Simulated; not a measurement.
This script makes an equation of state with a fit of RbAuBr₃, space group Pm-3m with the program through its Python package.

`rbaubr3_eos.py`
```python
# -*- coding: utf-8 -*-
"""Bulk modulus of RbAuBr3 from an E(V) curve."""

import dft as az
import numpy as np
from scipy.optimize import curve_fit

SETTINGS = {
    "xc": "pbesol",
    "width_ev": 0.1,
    "cutoff": 510,
    "kmesh": (4, 4, 4),
}

VECTORS = np.array([
    [5.43699, 0.0, 0.0],
    [0.0, 5.43699, 0.0],
    [0.0, 0.0, 5.43699],
])
SITES = [
    ("Rb", [0.5, 0.5, 0.5]),
    ("Au", [0.0, 0.0, 0.0]),
    ("Br", [0.5, 0.0, 0.0]),
    ("Br", [0.0, 0.0, 0.5]),
    ("Br", [0.0, 0.5, 0.0]),
]


def on_lattice(cell):
    crystal = az.Crystal(lattice=az.Lattice.of(cell))
    for symbol, position in SITES:
        crystal = crystal.atom(symbol, position)
    return crystal

def vinet(v, e0, v0, b0, b1):
    eta = (v / v0) ** (1 / 3)
    return e0 + 2 * b0 * v0 / (b1 - 1) ** 2 * (2 - (5 + 3 * b1 * (eta - 1) - 3 * eta) * np.exp(-1.5 * (b1 - 1) * (eta - 1)))

# scale the volume, keep shape and fractions
volumes, energies = [], []
for scale in np.linspace(0.88, 1.12, 7):
    cell = VECTORS * scale ** (1 / 3)
    base = (
        on_lattice(cell).calculation()
        .functional(SETTINGS["xc"])
        .occupations(az.OccupationsMethod.COLD, width=SETTINGS["width_ev"])
        .basis(SETTINGS["cutoff"])
        .kpoints(*SETTINGS["kmesh"])
    )
    summary = base.run(threads=1, pin="off").report
    volumes.append(abs(np.linalg.det(cell)) / len(SITES))
    energies.append(summary["free_energy_ev"] / len(SITES))
    print(f"V = {volumes[-1]:8.4f} A^3/atom  F = {energies[-1]:.5f} eV/atom")

guess = (min(energies), volumes[int(np.argmin(energies))], 0.5, 4.5)
(e0, v0, b0, b1), _ = curve_fit(vinet, np.array(volumes), np.array(energies), p0=guess, maxfev=20000)
print(f"Vinet fit: V0 = {v0:.4f} A^3/atom, B0 = {160.21766 * b0:.1f} GPa, B1 = {b1:.2f}")
print("largest residual", round(1000 * float(np.abs(vinet(np.array(volumes), e0, v0, b0, b1) - energies).max()), 3), "meV/atom")
```

Its results, one of them left out:

| V (Å³/atom) | F less the lowest row shown (meV/atom) |
| --- | --- |
| 28.287 | 13.49 |
| 29.573 | 0.00 |
| 30.859 | ? |
| 32.144 | 13.58 |
| 33.430 | 34.54 |
| 34.716 | 61.98 |
| 36.002 | 94.26 |

What is the missing energy at 30.859 Å³ an atom?

A third-order Birch-Murnaghan fit, E = E0 + (9 V0 B0 / 16) [(t - 1)³ B' + (t - 1)² (6 - 4t)] with t = (V0/V)^(2/3), through the 6 rows shown gives V0 = 30.084 Å³, B0 = 38.3 GPa, B' = 5.30 and E0 = -1.08 meV. At V = 30.859 Å³, t = 0.98318, and the fit interpolates to 1.18 meV. The run gave 1.17 meV, a miss of 0.01 meV.

The cell holds an odd number of electrons and is run without spin, so a magnetic state may lie lower. For a metal this k-point mesh is coarse: on a finer one energies can move by several to tens of meV an atom and pressures by half a GPa or more, differences at one mesh by less. Spin-orbit coupling, which matters for elements this heavy, is left out. The structure comes from a database of computed cells and needn't be a stable or known phase. The whole script took 20 s on 1 thread of Arm Neoverse V1 (shared host), peak memory 0.56 GiB.

(A comment or docstring line of the script was reworded after the run, the code is as it ran.)
